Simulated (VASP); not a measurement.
# FeSi2 (Linzhiite) (P4/mmm) in VASP: further runs, part 2 of 2

VASP 6.6.1. The steps go on from the part before.

## Step 4: Single point, r2SCAN, collinear spin, ferromagnetic start

File INCAR:

```
  PREC = Accurate
  ENCUT = 450
  EDIFF = 0.001
  ISMEAR = 0
  SIGMA = 0.05
  LREAL = False
  LASPH = True
  NELM = 100
  ALGO = Normal
  ISIF = 2
  LWAVE = False
  LCHARG = False
  ISPIN = 2
  MAGMOM = 3 0 0
  LORBIT = 11
  LMAXMIX = 4
  METAGGA = R2SCAN
  LMIXTAU = True
  NBANDS = 19
  ADDGRID = False
```

File KPOINTS:

```
regular mesh
0
Gamma
  4 4 2
```

File POSCAR:

```
FeSi2
1.0
    2.6840000000      0.0000000000      0.0000000000
    0.0000000000      2.6840000000      0.0000000000
    0.0000000000      0.0000000000      5.1280000000
Fe Si
1 2
Direct
    0.0068590000      0.0204640000     -0.0048590000
    0.4922930000      0.4837960000      0.7126410000
    0.5107380000      0.4855670000      0.2782310000
```

Potentials or basis: VASP PAW PBE potentials, release 64 (Fe, Si).

Command:

```bash
$ cat potpaw_PBE.64/Fe/POTCAR potpaw_PBE.64/Si/POTCAR > POTCAR
$ mpirun -np 1 vasp_std > vasp.out
```

OUTCAR:

```text
PREC = Accurate
   ENCUT = 450
   EDIFF = 0.001
   ISMEAR = 0
   LREAL = False
   LASPH = True
   NELM = 100
   ISIF = 2
   ISPIN = 2
   LORBIT = 11
   METAGGA = R2SCAN

 Found     20 irreducible k-points:

 Following reciprocal coordinates:
            Coordinates               Weight
  0.000000  0.000000  0.000000      1.000000
  0.250000  0.000000  0.000000      2.000000
  0.000000  0.250000  0.000000      2.000000
  0.500000  0.000000  0.000000      1.000000
  0.000000  0.500000  0.000000      1.000000
  0.250000  0.250000  0.000000      2.000000
   k-points           NKPTS =     20   k-points in BZ     NKDIM =     20   number of bands    NBANDS=     19
   number of dos      NEDOS =    301   number of ions     NIONS =      3
   total plane-waves  NPLWV =  14400
   dimension x,y,z NGX =    20 NGY =   20 NGZ =   36
   dimension x,y,z NGXF=    40 NGYF=   40 NGZF=   72
   ions per type =               1   2
   NGX,Y,Z   is equivalent  to a cutoff of  12.39, 12.39, 11.67 a.u.
   NGXF,Y,Z  is equivalent  to a cutoff of  24.78, 24.78, 23.34 a.u.
 SYSTEM =  unknown system
   PREC   = accura    normal or accurate (medium, high low for compatibility)
   ISTART =      0    job   : 0-new  1-cont  2-samecut
   ICHARG =      2    charge: 1-file 2-atom 10-const
   ISPIN  =      2    spin polarized calculation?
   LNONCOLLINEAR =      F non collinear calculations
   LSORBIT =      F    spin-orbit coupling
   LASPH  =      T    aspherical Exc in radial PAW
   ENCUT  =  450.0 eV  33.07 Ry    5.75 a.u.   4.64  4.64  8.87*2*pi/ulx,y,z
   NELM   =    100;   NELMIN=  2; NELMDL= -5     # of ELM steps
   EDIFF  = 0.1E-02   stopping-criterion for ELM
   LREAL  =      F    real-space projection
   EDIFFG = 0.1E-01   stopping-criterion for IOM
   NSW    =      0    number of steps for IOM
   IBRION =     -1    ionic relax: 0-MD 1-quasi-New 2-CG
   NFREE  =      0    steps in history (QN), initial steepest desc. (CG)
   ISIF   =      2    stress and relaxation
   ISYM   =      2    0-nonsym 1-usesym 2-fastsym
   POTIM  = 0.5000    time-step for ionic-motion
   TEBEG  =    0.0;   TEEND  =   0.0 temperature during run
   PSTRESS=    0.0 pullay stress
   NELECT =      16.0000    total number of electrons
   NUPDOWN=      -1.0000    fix difference up-down
   EMIN   =  10.00;   EMAX   =-10.00  energy-range for DOS
   EFERMI =   0.00;   METHOD = LEGACY
   ISMEAR =     0;   SIGMA  =   0.05  broadening in eV -4-tet -1-fermi 0-gaus
   EFERMI_NEDOS =   21; number of points for ismear=-14 and -15
   IALGO  =     38    algorithm
   IMIX   =      4    mixing-type and parameters
     AMIX     =   0.40;   BMIX     =  1.00
     AMIX_MAG =   1.60;   BMIX_MAG =  1.00
  volume/ion in A,a.u.               =      12.31        83.10
  Fermi-wavevector in a.u.,A,eV,Ry     =   1.238636  2.340683 20.874330  1.534220
  Thomas-Fermi vector in A             =   2.373153
   LORBIT       =     11    0 simple, 1 ext, 2 COOP (PROOUT), +10 PAW based schemes
   METAGGA = R2SCAN    functional components
   LHFCALC =     F    Hartree Fock is set to
   AEXX    =    0.0000 exact exchange contribution
   IVDW    =     0    specifies the selected vdW correction
   LEPSILON=     F    determine dielectric tensor
   LRPA    =     F    only Hartree local field effects (RPA)
 spin polarized calculation
 Gauss-broadening in eV      SIGMA  =   0.05
  energy-cutoff  :      450.00
  volume of cell :       36.94
 maximum number of plane-waves:       821
 NGX is ok and might be reduce to    20
   NGX =  9   NGY =  9   NGZ = 17

 number of electron      15.9999997 magnetization       0.3699345

 Free energy of the ion-electron system (eV)
  ---------------------------------------------------
  ext. energy  EPLUGINS =         0.00000000
  ---------------------------------------------------
  free energy    TOTEN  =       -32.23077815 eV

  energy without entropy =      -32.23052837  energy(sigma->0) =      -32.23065326

 E-fermi :   9.9120     XC(G=0): -12.8203

 val. band max:        9.8490123490   @ k =   0.5000   0.5000   0.5000
 cond. band min:       9.9841031057   @ k =  -0.2500   0.5000   0.0000
 fundamental gap:      0.1350907567
 Fermi energy:         9.9120149879

 spin component 1

 k-point     1 :       0.0000    0.0000    0.0000
  band No.  band energies     occupation
      1      -4.7489      1.00000
      2       0.3740      1.00000
      3       1.5319      1.00000
      4       6.3591      1.00000
      5       7.9093      1.00000
      6       8.3789      1.00000
[... 11 lines left out ...]
     18      21.9322      0.00000
     19      25.2791      0.00000

 k-point     2 :       0.2500    0.0000    0.0000
  band No.  band energies     occupation
      1      -3.4441      1.00000
      2       1.2922      1.00000
      3       2.7678      1.00000
      4       5.6206      1.00000
      5       7.4034      1.00000
      6       7.5710      1.00000
[... 11 lines left out ...]
     18      23.7654      0.00000
     19      26.8095      0.00000

 k-point     3 :       0.0000    0.2500    0.0000
  band No.  band energies     occupation
      1      -3.4447      1.00000
      2       1.2965      1.00000
      3       2.7650      1.00000
      4       5.6154      1.00000
      5       7.4351      1.00000
      6       7.5797      1.00000
[... 38 lines left out ...]
      1      -0.5564      1.00000
      2       1.5738      1.00000
      3       2.8231      1.00000
      4       5.1194      1.00000
      5       5.9498      1.00000
      6       6.6809      1.00000
[... 11 lines left out ...]
     18      25.7669      0.00000
     19      26.0301      0.00000

 k-point     6 :       0.2500    0.2500    0.0000
  band No.  band energies     occupation
      1      -2.1895      1.00000
      2       2.2129      1.00000
      3       3.7299      1.00000
      4       6.2082      1.00000
      5       6.6969      1.00000
      6       6.8792      1.00000
[... 11 lines left out ...]
     18      23.8188      0.00000
     19      27.3370      0.00000

 [... further k-points ...]

 spin component 2

 k-point     1 :       0.0000    0.0000    0.0000
  band No.  band energies     occupation
      1      -4.7075      1.00000
      2       0.3365      1.00000
      3       1.6229      1.00000
      4       7.0097      1.00000
      5       8.4145      1.00000
      6       8.6510      1.00000
[... 11 lines left out ...]
     18      21.9674      0.00000
     19      25.3070      0.00000

 k-point     2 :       0.2500    0.0000    0.0000
  band No.  band energies     occupation
      1      -3.3991      1.00000
      2       1.2691      1.00000
      3       2.8515      1.00000
      4       5.8933      1.00000
      5       7.5586      1.00000
      6       8.0935      1.00000
[... 11 lines left out ...]
     18      23.7848      0.00000
     19      26.8346      0.00000

 k-point     3 :       0.0000    0.2500    0.0000
  band No.  band energies     occupation
      1      -3.3999      1.00000
      2       1.2727      1.00000
      3       2.8492      1.00000
      4       5.8887      1.00000
      5       7.5853      1.00000
      6       8.1034      1.00000
[... 38 lines left out ...]
      1      -0.5000      1.00000
      2       1.6308      1.00000
      3       2.8610      1.00000
      4       5.1541      1.00000
      5       5.9052      1.00000
      6       7.1678      1.00000
[... 11 lines left out ...]
     18      25.7757      0.00000
     19      26.0450      0.00000

 k-point     6 :       0.2500    0.2500    0.0000
  band No.  band energies     occupation
      1      -2.1446      1.00000
      2       2.2040      1.00000
      3       3.8065      1.00000
      4       6.5100      1.00000
      5       6.8601      1.00000
      6       6.9679      1.00000
[... 11 lines left out ...]
     18      23.7815      0.00000
     19      27.4068      0.00000

 [... further k-points ...]

------------------------ aborting loop because EDIFF is reached ----------------------------------------

  FORCE on cell =-STRESS in cart. coord.  units (eV):
  Direction    XX          YY          ZZ          XY          YZ          ZX
  --------------------------------------------------------------------------------------
  -------------------------------------------------------------------------------------
  Total       -0.0809250     -0.1026041     -0.1513887      0.0484910     -0.0315284     -0.2518763
  in kB       -3.5097845     -4.4500251     -6.5658503      2.1030945     -1.3674119    -10.9240779
  external PRESSURE =      -4.8418866 kB  Pullay stress =       0.0000000 kB

 VOLUME and BASIS-vectors are now :
 -----------------------------------------------------------------------------
  energy-cutoff  :      450.00
  volume of cell :       36.94
      direct lattice vectors                 reciprocal lattice vectors
     2.684000000  0.000000000  0.000000000     0.372578241  0.000000000  0.000000000
     0.000000000  2.684000000  0.000000000     0.000000000  0.372578241  0.000000000
     0.000000000  0.000000000  5.128000000     0.000000000  0.000000000  0.195007800

 POSITION                                       TOTAL-FORCE (eV/Angst)
 -----------------------------------------------------------------------------------
      0.01841      0.05493      5.10308        -0.115205     -0.741605      0.035340
      1.32131      1.29851      3.65442         0.163229      0.383549      1.667294
      1.37082      1.30326      1.42677        -0.048023      0.358056     -1.702634
 -----------------------------------------------------------------------------------
    total drift:                               -0.000418      0.000677      0.000887

  FREE ENERGIE OF THE ION-ELECTRON SYSTEM (eV)
  ---------------------------------------------------
  free  energy   TOTEN  =       -32.2307781502 eV

  energy  without entropy=      -32.2305283748  energy(sigma->0) =      -32.23065326

 total charge

# of ion       s       p       d       tot
------------------------------------------
    1        0.450   0.686   6.631   7.766
    2        0.721   0.932   0.000   1.654
    3        0.721   0.931   0.000   1.652
--------------------------------------------------
tot          1.892   2.549   6.631  11.072

 magnetization (x)

# of ion       s       p       d       tot
------------------------------------------
    1       -0.002  -0.010   0.351   0.339
    2       -0.003   0.004   0.000   0.000
    3       -0.003   0.004   0.000   0.001
--------------------------------------------------
tot         -0.009  -0.002   0.351   0.340
```

OSZICAR:

```text
N       E                     dE             d eps       ncg     rms          rms(c)
DAV:   1     0.440218628260E+02    0.44022E+02   -0.61587E+03  1552   0.752E+02
DAV:   2    -0.312225956577E+02   -0.75244E+02   -0.64584E+02  1580   0.171E+02
DAV:   3    -0.348825552703E+02   -0.36600E+01   -0.35401E+01  1866   0.423E+01
DAV:   4    -0.349372588052E+02   -0.54704E-01   -0.54575E-01  1789   0.470E+00
DAV:   5    -0.349382121800E+02   -0.95337E-03   -0.95325E-03  1851   0.697E-01    0.189E+01
DAV:   6    -0.387354181406E+02   -0.37972E+01   -0.22265E+01  1807   0.865E+01    0.262E+01
DAV:   7    -0.319912878496E+02    0.67441E+01   -0.11350E+01  1964   0.680E+01    0.515E+00
DAV:   8    -0.321485656653E+02   -0.15728E+00   -0.59502E-01  1856   0.532E+00    0.336E+00
DAV:   9    -0.321940518070E+02   -0.45486E-01   -0.16290E-01  1761   0.595E+00    0.166E+00
DAV:  10    -0.322253731394E+02   -0.31321E-01   -0.27177E-02  1986   0.187E+00    0.794E-01
DAV:  11    -0.322294635634E+02   -0.40904E-02   -0.23371E-03  1692   0.525E-01    0.421E-01
DAV:  12    -0.322305209570E+02   -0.10574E-02   -0.68856E-04  1003   0.231E-01    0.162E-01
DAV:  13    -0.322307781502E+02   -0.25719E-03   -0.25927E-04   868   0.188E-01
   1 F= -.32230778E+02 E0= -.32230653E+02  d E =-.249775E-03  mag=     0.3725
```

Wall time 32 s (1 thread of Intel Xeon 6975P-C (Granite Rapids), shared host); peak memory 0.16 GiB.

These settings aren't checked as converged: the numbers below hold their error.

Results:

| Property | Result |
| --- | --- |
| Free energy | -32.2308 eV |
| Pressure | -0.5 GPa |
| Largest force | 1.741 eV/Å |
| Band gap on the k mesh | none (metal or under the smearing width) |
| Net moment | 0.37 μB per cell |
| Site moments | Fe +0.34; Si +0.00 μB |
| Valence electrons inside the program's atomic spheres | Fe 7.77; Si 1.65 |

Caveat: the k mesh is coarse (spacing up to 0.61 Å⁻¹), so the values aren't converged; the PAW data sets were made with another functional, which shifts forces and pressure a little.

## Step 5: Single point, r2SCAN, collinear spin, ferromagnetic start

INCAR, as its differences from that of step 4:

```diff
@@ -2,3 +2,3 @@
   ENCUT = 450
-  EDIFF = 0.001
+  EDIFF = 1E-4
   ISMEAR = 0
```

KPOINTS is that of step 4.

File POSCAR:

```
FeSi2
1.0
    2.6840000000      0.0000000000      0.0000000000
    0.0000000000      2.6840000000      0.0000000000
    0.0000000000      0.0000000000      5.1280000000
Fe Si
1 2
Direct
    0.0000000000      0.0000000000      0.0000000000
    0.5000000000      0.5000000000      0.7300000000
    0.5000000000      0.5000000000      0.2700000000
```

Command:

```bash
$ cat potpaw_PBE.64/Fe/POTCAR potpaw_PBE.64/Si/POTCAR > POTCAR
$ mpirun -np 1 vasp_std > vasp.out
```

Run time: 22 s. Hardware: 1 thread of Intel Xeon 6975P-C (Granite Rapids), shared host; peak memory 0.16 GiB.

The run converged, but some of its settings lie outside the range that counts as converged, so its numbers aren't taken as properties of the crystal.

Results:

* Free energy: -32.3842 eV
* Pressure: 0.5 GPa
* Largest force: 0.034 eV/Å
* Band gap on the k mesh: none (metal or under the smearing width)
* Net moment: 0.37 μB per cell
* Site moments: Fe +0.43; Si -0.01 μB
* Valence electrons inside the program's atomic spheres: Fe 7.89; Si 1.64

Caveat: the k mesh is coarse (spacing up to 0.61 Å⁻¹), so the values aren't converged; the PAW data sets were made with another functional, which shifts forces and pressure a little.

## Step 6: For comparison

An earlier run on the cell as given: functional PBEsol; potentials or basis VASP PAW PBE potentials, release 64 (Fe, Si); cutoff 520 eV; k mesh 10 × 10 × 5; occupations fermi-dirac, width 0.05 eV; collinear spin, ferromagnetic start; starting moments [3.0, 0.0, 0.0] μB.

* Pressure: -1.2 GPa
* Largest force: 0.272 eV/Å
* Band gap on the k mesh: none (metal or under the smearing width)
* Net moment: 0.00 μB per cell
* Valence electrons inside the program's atomic spheres: Fe 7.88; Si 1.63
